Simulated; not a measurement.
La2S3 (Pnma) from a database of computed structures, relaxed with r2SCAN. The symmetry is Pnma (No. 62, orthorhombic); conventional cell a = 7.630 Å, b = 4.163 Å, c = 15.915 Å, 25.28 Å³ an atom. La has 8 S at 2.88–3.18 Å; La has 7 S at 2.89–3.09 Å; S has 5 La at 2.92–3.02 Å; S has 5 La at 2.88–3.06 Å; S has 5 La at 2.89–3.18 Å.

```yaml
crystal:
  lattice:
    - [7.62993, 0.00000, 0.00000]
    - [0.00000, 4.16309, 0.00000]
    - [0.00000, 0.00000, 15.91502]
  atoms:
    - { symbol: La, position: [0.14592, 0.25000, 0.79528] }
    - { symbol: La, position: [0.85408, 0.75000, 0.20472] }
    - { symbol: La, position: [0.64592, 0.25000, 0.70472] }
    - { symbol: La, position: [0.35408, 0.75000, 0.29528] }
    - { symbol: La, position: [0.76425, 0.25000, 0.45592] }
    - { symbol: La, position: [0.23575, 0.75000, 0.54408] }
    - { symbol: La, position: [0.26425, 0.25000, 0.04408] }
    - { symbol: La, position: [0.73575, 0.75000, 0.95592] }
    - { symbol: S, position: [0.37149, 0.25000, 0.43287] }
    - { symbol: S, position: [0.62851, 0.75000, 0.56713] }
    - { symbol: S, position: [0.87149, 0.25000, 0.06713] }
    - { symbol: S, position: [0.12851, 0.75000, 0.93287] }
    - { symbol: S, position: [0.14629, 0.25000, 0.21961] }
    - { symbol: S, position: [0.85371, 0.75000, 0.78039] }
    - { symbol: S, position: [0.64629, 0.25000, 0.28039] }
    - { symbol: S, position: [0.35371, 0.75000, 0.71961] }
    - { symbol: S, position: [0.48833, 0.75000, 0.10939] }
    - { symbol: S, position: [0.51167, 0.25000, 0.89061] }
    - { symbol: S, position: [0.98833, 0.75000, 0.39061] }
    - { symbol: S, position: [0.01167, 0.25000, 0.60939] }
```

4 runs of the program on this cell differ in the functional (and in the settings that go with it). Levels are in eV from each run's valence top; v1 is the last filled band, c1 the first empty one.

Run A, mean stress -0.8 GPa (compression positive):
```
point     v4     v3     v2     v1    c1    c2
    Γ  -0.52  -0.52  -0.01   0.00  2.45  3.24
    X  -0.53  -0.53  -0.08  -0.08  3.42  3.42
    S  -0.43  -0.43  -0.43  -0.43  4.03  4.03
```

Run B, mean stress -0.2 GPa (compression positive):
```
point     v4     v3     v2     v1    c1    c2
    Γ  -0.46  -0.46  -0.02   0.00  1.04  1.69
    X  -0.45  -0.45  -0.07  -0.07  1.86  1.86
    S  -0.32  -0.32  -0.32  -0.32  2.29  2.29
```

Run C, mean stress -0.9 GPa (compression positive):
```
point     v4     v3     v2     v1    c1    c2
    Γ  -0.51  -0.51  -0.02   0.00  1.76  2.53
    X  -0.52  -0.52  -0.08  -0.08  2.72  2.72
    S  -0.42  -0.42  -0.42  -0.42  3.33  3.33
```

Run D, mean stress 0.0 GPa (compression positive):
```
point     v4     v3     v2     v1    c1    c2
    Γ  -0.48  -0.48  -0.03   0.00  1.35  2.02
    X  -0.48  -0.48  -0.07  -0.07  2.18  2.18
    S  -0.33  -0.33  -0.33  -0.33  2.65  2.65
```

Task: Match the runs to PBE, r2SCAN, HSE06, PBE0.

Result: A is PBE0, B is PBE, C is HSE06, D is r2SCAN. In order of the gap: PBE 1.04, r2SCAN 1.35, HSE06 1.76, PBE0 2.45 eV.

The values are computed, spin-unpolarised, and not measurements.

Spin-orbit coupling is left out.

The program warns that its thresholds are loose for a hybrid's stress.

The meshes of the hybrids are coarse, so their gaps aren't converged to the digits shown.

Wall time of the runs with 20 atoms in the input: PBE relaxation, 11 s; PBE band structure, 12 s; r2SCAN single point, 15 s; r2SCAN relaxation, 19 s; PBE0 single point, 3.9 min; HSE06 single point, 3.9 min. They ran on one NVIDIA H100 GPU, with 2 threads of AMD EPYC 7R13 (Zen 3). Each time covers all that its run computed. The hosts were shared with other jobs. The program was a development build.
